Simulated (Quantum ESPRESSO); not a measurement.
A calculation with Quantum ESPRESSO 7.5 of ZrCu (native input, structure typed inline):

Contents of pw.in:

```
&CONTROL
  calculation = 'scf'
  prefix = 'pwscf'
  outdir = './tmp'
  pseudo_dir = './pseudo'
  tprnfor = .true.
  tstress = .true.
  disk_io = 'low'
/
&SYSTEM
  ibrav = 0
  nat = 2
  ntyp = 2
  ecutwfc = 55
  ecutrho = 440
  nbnd = 18
  occupations = 'smearing'
  smearing = 'fd'
  degauss = 0.00367493
/
&ELECTRONS
  conv_thr = 4d-10
  electron_maxstep = 120
  mixing_beta = 0.5
/
ATOMIC_SPECIES
Zr    91.2240 Zr_pbe_v1.uspp.F.UPF
Cu    63.5460 Cu.paw.z_11.ld1.psl.v1.0.0-low.upf
CELL_PARAMETERS angstrom
   3.2526642500    0.0000000000    0.0000000000
   0.0000000000    3.2526642500    0.0000000000
   0.0000000000    0.0000000000    3.2526642500
ATOMIC_POSITIONS crystal
Zr     0.5000000000    0.5000000000    0.5000000000
Cu     0.0000000000    0.0000000000    0.0000000000
K_POINTS automatic
8 8 8 0 0 0
```

Contents of pp_density.in:

```
&INPUTPP
  prefix = 'pwscf'
  outdir = './tmp'
  filplot = 'density.dat'
  plot_num = 0
/
&PLOT
  nfile = 1
  filepp(1) = 'density.dat'
  iflag = 3
  output_format = 6
  fileout = 'density.cube'
/
```

pp_potential.in

```
&INPUTPP
  prefix = 'pwscf'
  outdir = './tmp'
  filplot = 'potential.dat'
  plot_num = 11
/
&PLOT
  nfile = 1
  filepp(1) = 'potential.dat'
  iflag = 3
  output_format = 6
  fileout = 'potential.cube'
/
```

Potentials or basis: SSSP 1.3 efficiency PBE.

Command:

```bash
$ OMP_NUM_THREADS=1 pw.x -in pw.in > pw.out
$ OMP_NUM_THREADS=1 pp.x -in pp_density.in > pp_density.out
$ OMP_NUM_THREADS=1 pp.x -in pp_potential.in > pp_potential.out
```

The cell comes from a database or a generator and needn't be the stable form of this composition.

Task: Write the same calculation in another form: ASE script, Cartesian positions.

Result: As run:

run.py

```python
import numpy as np
from ase.calculators.espresso import Espresso, EspressoProfile
from ase.io import read

atoms = read('ZrCu.xyz')

input_data = {
    'control': {'calculation': 'scf', 'prefix': 'pwscf', 'outdir': './tmp', 'tprnfor': True, 'tstress': True, 'disk_io': 'nowf'},
    'system': {'ecutwfc': 55.0, 'ecutrho': 440.0, 'nbnd': 18, 'occupations': 'smearing', 'smearing': 'fd', 'degauss': 0.00367493},
    'electrons': {'conv_thr': 4e-10, 'electron_maxstep': 120, 'mixing_beta': 0.5},
}
pseudopotentials = {'Zr': 'Zr_pbe_v1.uspp.F.UPF', 'Cu': 'Cu.paw.z_11.ld1.psl.v1.0.0-low.upf'}
profile = EspressoProfile(command='pw.x', pseudo_dir='pseudo')
dft = Espresso(profile=profile, input_data=input_data, pseudopotentials=pseudopotentials, kpts=(8, 8, 8), koffset=(0, 0, 0))
atoms.calc = dft

print(f'energy {atoms.get_potential_energy():.8f} eV')
print('forces (eV/A)')
print(np.round(atoms.get_forces(), 6))
print('stress (eV/A^3, Voigt)')
print(np.round(atoms.get_stress(), 8))
print(f'Fermi level {dft.get_fermi_level():.4f} eV')
```

File ZrCu.xyz:

```xyz
2
Lattice="3.2526642500 0.0000000000 0.0000000000 0.0000000000 3.2526642500 0.0000000000 0.0000000000 0.0000000000 3.2526642500" Properties=species:S:1:pos:R:3 pbc="T T T"
Zr     1.6263321250      1.6263321250      1.6263321250
Cu     0.0000000000      0.0000000000      0.0000000000
```

Potentials or basis: SSSP 1.3 efficiency PBE.

Run with:

```console
$ OMP_NUM_THREADS=1 python run.py
```

Both were run:

|  | native input, structure typed inline | ASE script, Cartesian positions |
| --- | --- | --- |
| Pressure | 1.9 GPa | 1.9 GPa |
| Band gap on the k mesh | none (metal or under the smearing width) | none (metal or under the smearing width) |

Keys that steer only the numerical path or the files written may differ.

Timing: of two timed runs behind this (PBE single point; inputs of 2 atoms), the shorter took 29 s of wall time and the longer 32 s, on one thread of Arm Neoverse V1. The hosts were shared with other jobs.
